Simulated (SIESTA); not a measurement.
Crystal: SbAs.

```xyz
2
Lattice="2.0128 1.1621 3.6123 -2.0128 1.1621 3.6123 0.0000 -2.3241 3.6123" Properties=species:S:1:pos:R:3 pbc="T T T"
Sb    0.0000    0.0000    5.4185
As    0.0000    0.0000    0.0000
```

Measurements of this composition are mostly on another form, of space group No. 160.

| Quantity | Value |
| --- | --- |
| Program | SIESTA 5.4.2 |
| Task | single point |
| Functional | PBE |
| Potentials or basis | PseudoDojo 0.4 standard (PBE files) |
| Basis | DZP (energy shift 0.002 Ry) |
| Grid cutoff | 500 Ry |
| Energy shift | 0.002 Ry |
| k mesh | 8 × 8 × 8 |
| Occupations | fermi-dirac, width 0.05 eV |
| Spin | no spin polarisation |

On this cell: pressure 1.6 GPa; largest force under 0.003 eV/Å; band gap on the k mesh none (metal or under the smearing width).

The same run follows on a disturbed copy (atoms moved at random, drawn with an rms of 0.05 Å):

```
Sb As
1.0
     2.01275    1.16206    3.61233
    -2.01275    1.16206    3.61233
     0.00000   -2.32412    3.61233
Sb As
1 1
Direct
  0.48957 0.49832 0.50457
  0.99150 0.00941 0.00433
```

Q: What changes?

A: The energy (extrapolated to zero smearing) moves by -3.5 meV/atom; pressure 1.6 GPa; largest force 0.249 eV/Å; band gap on the k mesh none (metal or under the smearing width).

Forces in eV/Å, atoms in the order of the input:
```
Sb   0.038 -0.030 -0.244
As  -0.038  0.031  0.245
```

Stress tensor (GPa, compression positive):
```
 2.83 -0.03 -0.06
-0.03  2.81  0.05
-0.06  0.05 -0.70
```

The energy falls, though the first cell shows no forces: that form is unstable against this distortion, unless noise or another electronic state is at work.

Caveats: semicore shells carry a single zeta, which can move pressures by several GPa and volumes by a few percent; the basis of atomic orbitals isn't converged, which shifts pressures, moduli and gaps.

Timing: two timed runs behind this (PBE single point; inputs of 2 atoms) took 35 s of wall time each, on one thread of Arm Neoverse V1. Launch command of the longer: `siesta SbAs.fdf > SbAs.out 2>&1`. The hosts were shared with other jobs, which can slow a run.
